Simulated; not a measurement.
Input deck for the program, then the block of the output on the nuclei.

The cell is a computed structure from the Materials Project (it need not be an observed phase), atoms as given.

```yaml
crystal:
  lattice:
    - [7.6780099727, -1.7894788661, 0.0]
    - [7.6780099727, 1.7894788661, 0.0]
    - [-3.6066853565, 0.0, 9.4986864698]
  atoms:
    - { symbol: V, position: [0.1183616, 0.1183616, 0.11584789] }
    - { symbol: V, position: [0.8816384, 0.8816384, 0.88415211] }
    - { symbol: V, position: [0.29099338, 0.29099338, 0.41450448] }
    - { symbol: V, position: [0.34073162, 0.34073162, 0.11066459] }
    - { symbol: V, position: [0.65926838, 0.65926838, 0.88933541] }
    - { symbol: V, position: [0.70900662, 0.70900662, 0.58549552] }
    - { symbol: O, position: [0.18218506, 0.18218506, 0.94454265] }
    - { symbol: O, position: [0.11401582, 0.11401582, 0.27095685] }
    - { symbol: O, position: [0.24344674, 0.24344674, 0.57413699] }
    - { symbol: O, position: [0.36324245, 0.36324245, 0.92498767] }
    - { symbol: O, position: [0.26798426, 0.26798426, 0.22321874] }
    - { symbol: O, position: [0.40056855, 0.40056855, 0.4809109] }
    - { symbol: O, position: [0.44381976, 0.44381976, 0.22087676] }
    - { symbol: O, position: [0.55618024, 0.55618024, 0.77912324] }
    - { symbol: O, position: [0.0, 0.0, 0.0] }
    - { symbol: O, position: [0.59943145, 0.59943145, 0.5190891] }
    - { symbol: O, position: [0.73201574, 0.73201574, 0.77678126] }
    - { symbol: O, position: [0.63675755, 0.63675755, 0.07501233] }
    - { symbol: O, position: [0.75655326, 0.75655326, 0.42586301] }
    - { symbol: O, position: [0.88598418, 0.88598418, 0.72904315] }
    - { symbol: O, position: [0.81781494, 0.81781494, 0.05545735] }
kpoints:
  mp_grid: { grid: [7, 7, 3] }
scf:
  occupations: { method: fermi_dirac, width: 0.02 }
hamiltonian:
  xc: pbe
  pseudopotentials: { kind: paw, frozen_core: stored }
output:
  forces: true
  stress: true
  populations: true
  efg: { quadrupole_moments_barn: { V: -0.052, O: -0.02558 } }
  write_density: true
  write_potential: true
  elf: true
  volumetric_format: npy
```

```sh
dft run input.yaml --threads 1 --pin off --max-ram 3072MiB --backend cpu --events-out ev --progress --plain --runs-dir out
```

Of the output, the block on the nuclei alone is shown; the set-up, the SCF iterations, energies, forces and stress are cut. One atom of each set with nearly equal values is shown.

```
--- PAW observables at the nuclei: V_zz in 10²¹ V/m², potentials from the cell's mean, atoms counted from 1 ---
  atom   1  V  V_zz =    +4.912518   η = 0.8250   by run symmetry: allowed   C_q = -6.1768 MHz
            electrostatic potential = -2685.348325 V   contact ρ = none
  atom   3  V  V_zz =    +1.721103   η = 0.9075   by run symmetry: allowed   C_q = -2.1640 MHz
            electrostatic potential = -2685.491254 V   contact ρ = none
  atom   4  V  V_zz =    +3.287625   η = 0.5025   by run symmetry: allowed   C_q = -4.1337 MHz
            electrostatic potential = -2685.475675 V   contact ρ = none
  atom   7  O  V_zz =    -4.643102   η = 0.9144   by run symmetry: allowed   C_q = +2.8719 MHz
            electrostatic potential = -620.372365 V   contact ρ = none
  atom   8  O  V_zz =    -2.692367   η = 0.3529   by run symmetry: allowed   C_q = +1.6653 MHz
            electrostatic potential = -620.376217 V   contact ρ = none
  atom   9  O  V_zz =    -5.617688   η = 0.4874   by run symmetry: allowed   C_q = +3.4747 MHz
            electrostatic potential = -620.254016 V   contact ρ = none
  atom  10  O  V_zz =    +3.936705   η = 0.9919   by run symmetry: allowed   C_q = -2.4349 MHz
            electrostatic potential = -620.158355 V   contact ρ = none
  atom  11  O  V_zz =    +1.794444   η = 0.4263   by run symmetry: allowed   C_q = -1.1099 MHz
            electrostatic potential = -620.071566 V   contact ρ = none
  atom  12  O  V_zz =    -2.637646   η = 0.1951   by run symmetry: allowed   C_q = +1.6314 MHz
            electrostatic potential = -620.388654 V   contact ρ = none
  atom  13  O  V_zz =    -3.417923   η = 0.4491   by run symmetry: allowed   C_q = +2.1141 MHz
            electrostatic potential = -620.362096 V   contact ρ = none
  atom  15  O  V_zz =    -4.796319   η = 0.6982   by run symmetry: allowed   C_q = +2.9666 MHz
            electrostatic potential = -620.338134 V   contact ρ = none
```

Hardware: 1 thread of Intel Xeon Platinum 8259CL CPU @ 2.50GHz (Skylake/Cascade Lake) (x86_64; 16 cores open to the job, memory cap 3.0 GiB, no GPU), a shared host with a load of 0.8 a core. Wall time 2.2 min, CPU time 2.2 min, peak memory 1.1 GiB.

The largest force is 0.7 eV/Å, so the atoms aren't at the calculated equilibrium and relaxing them would move these values.
